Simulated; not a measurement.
I need a breakdown of dispersion, smearing and cutoff terms of VH₂, space group Fm-3m. Use the Python package of the program (0.2.0). Use (first run): RPBE, PAW, cutoff 420 eV, 7×7×7 k-points, Gaussian smearing of 0.15 eV, collinear spin, D4 dispersion.

```
V H
1.0
     0.00000    2.13550    2.13550
     2.13550    0.00000    2.13550
     2.13550    2.13550    0.00000
V H
1 2
Direct
  0.00000 0.00000 0.00000
  0.25000 0.25000 0.25000
  0.75000 0.75000 0.75000
```

`terms_vh2.py`
```python
"""Taking single terms out of the free energy of VH2."""

import dft as az


def main() -> None:
    xtal = (
        az.Lattice.of((0.0, 2.1355, 2.1355), (2.1355, 0.0, 2.1355), (2.1355, 2.1355, 0.0))
        .atom("V", (0.0, 0.0, 0.0))
        .atom("H", (0.25, 0.25, 0.25))
        .atom("H", (0.75, 0.75, 0.75))
        .moments(V=1.5)
    )

    calc = xtal.calculation()
    calc = calc.kpoints(7)
    calc = calc.occupations(az.OccupationsMethod.GAUSSIAN, width=0.15).spin("collinear")
    calc = calc.mixing("broyden").eigensolver("auto", full_accuracy=True)
    calc = calc.scf(tolerance=1e-07)
    with_term = calc.functional("rpbe", dispersion="d4").basis(420).cutoff_correction(670).run(threads=1, backend="cpu").report
    without = calc.functional("rpbe").basis(420).run(threads=1, backend="cpu").report
    finer = calc.functional("rpbe").basis(670).run(threads=1, backend="cpu").report
    removed = az.free_energy_without(with_term, az.EnergyTerm.DISPERSION)
    print(f"dispersion term            {with_term['components']['e_disp']:.5f} eV")
    print(f"F less dispersion          {removed:.5f} eV, run without it {without['free_energy_ev']:.5f} eV")
    print(f"F less smearing term       {az.free_energy_without(without, az.EnergyTerm.SMEARING):.5f} eV")
    print(f"estimated gain to 670 eV   {with_term['cutoff_correction']['energy_ev']:.5f} eV, found {finer['free_energy_ev'] - without['free_energy_ev']:.5f} eV")


if __name__ == "__main__":
    main()
```

```console
$ python terms_vh2.py
RunWarning: the starting moments were not kept: the SCF closed with an absolute magnetisation of 3.0e-5 μB, where they sum to 1.5 μB in size (1 site). That is at most 0.1 of that sum. Measured as [...]
dispersion term            -1.31244 eV
F less dispersion          -2949.24513 eV, run without it -2949.24513 eV
F less smearing term       -2949.22628 eV
estimated gain to 670 eV   -0.00994 eV, found -0.01006 eV
```
(Warnings from the package without file and line, shortened, repeats left out.)

The settings weren't tested for convergence. The SCF didn't keep the moments it started from (some shrank, vanished or turned); what is printed is the state reached. Dispersion corrections can be off by several per cent in the lattices of metals, and by several GPa in the pressure at a fixed cell. The mesh is modest for a metal, so energies can be off by several to tens of meV an atom and pressures by half a GPa or more; differences at equal mesh fare better. The starting cell is as deposited in a crystallographic database; the results hold for this polymorph, which needn't be the stable one. Run time: 9.5 s on 1 thread of Arm Neoverse V2, with other jobs on the host, peak memory 0.35 GiB.

(Lines on the test bed's own set-up are left out of the output.)
